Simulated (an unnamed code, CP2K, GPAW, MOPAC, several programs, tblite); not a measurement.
**What each method gives for AlOCl (Pmmn)**

A 6-atom cell of AlOCl started from a crystallographic database, relaxed with r2SCAN+rVV10 in the unnamed code, was computed with several methods. Space group Pmmn (No. 59), orthorhombic; conventional cell a = 3.143 Å, b = 3.611 Å, c = 7.784 Å, 14.72 Å³ an atom. Al has 4 O at 1.86–1.98 Å and 2 Cl at 2.29 Å; Cl has 2 Al at 2.29 Å; O has 4 Al at 1.86–1.98 Å. (Simulation; spin polarisation is off.)

```cif
data_structure
_symmetry_space_group_name_H-M 'Pmmn:1'
_symmetry_Int_Tables_number 59
_cell_length_a 3.1426
_cell_length_b 3.6108
_cell_length_c 7.7841
_cell_angle_alpha 90.000
_cell_angle_beta 90.000
_cell_angle_gamma 90.000
_cell_volume 88.33
loop_
_atom_site_label
_atom_site_type_symbol
_atom_site_symmetry_multiplicity
_atom_site_Wyckoff_symbol
_atom_site_fract_x
_atom_site_fract_y
_atom_site_fract_z
_atom_site_occupancy
Al1 Al 2 b 0.00000 0.50000 0.10561 1
Cl1 Cl 2 a 0.50000 0.50000 0.32043 1
O1 O 2 a 0.50000 0.50000 0.95041 1
```

Gaps and times are for a single point on this cell; volume and bulk modulus come from each method's own relaxation or energy curve at fixed shape, which is too stiff where a cell has free coordinates or axes. Times are rough, from shared hosts (Arm Neoverse V2), and each method has its own mesh and cell size. A double dagger marks a value from a curve with shape and coordinates held. A star marks a curve whose lowest point is an end point. PM6 (MOPAC), PM7 (MOPAC), GFN1-xTB (tblite), GFN2-xTB (tblite) treat a cluster of cells at its zone centre, which samples few k points: where these miss a band edge, the gap comes out too large for that reason alone. Gaps from k meshes are read at a limited set of points (mesh, symmetry points, PBE's band edges), so each method's own least gap may be somewhat smaller. xTB and the PM methods were fitted mostly to molecules, and can miss a solid's gap by electronvolts. Minimal bases can be far off for gaps. Curves at held shape can't give the bulk modulus of a layered or molecular crystal, so none is listed. GLLB-SC's gap includes the derivative discontinuity. d marks a direct gap, i an indirect one (no mark: not told apart), a dash a value that wasn't computed or didn't pass its checks.

```tsv
method	kind	gap (eV)	own volume (Å³/atom)	bulk modulus (GPa)	atoms computed	processor time
light PBE (260 eV, its own mesh)	light plane-wave	5.77 i	–	–	6	1.7 s
GFN2-xTB (tblite)	tight binding	4.03	14.56‡	–	54	–
GFN1-xTB (tblite)	tight binding	2.14	16.23*‡	–	54	–
PM7 (MOPAC)	semi-empirical	9.77	16.01‡	–	54	–
PBE/SZV (CP2K)	small basis	5.38 i	–	–	6	–
PM6 (MOPAC)	semi-empirical	10.68	–	–	54	–
PBE	semilocal	5.86 i	–	–	6	8.6 s
PBE/DZVP (CP2K)	small basis	5.75 i	15.23‡	–	6	–
r2SCAN	semilocal	6.70 i	–	–	6	22 s
GLLB-SC (GPAW)	model potential	9.32	–	–	6	–
```

Against r2SCAN (6.70 eV) the nearest gap at the points sampled is that of PBE (-0.84 eV) and the farthest that of GFN1-xTB (tblite) (-4.56 eV). r2SCAN is only a yardstick of convenience: semilocal gaps usually lie below measured ones, which GLLB-SC and hybrids aim to mend.
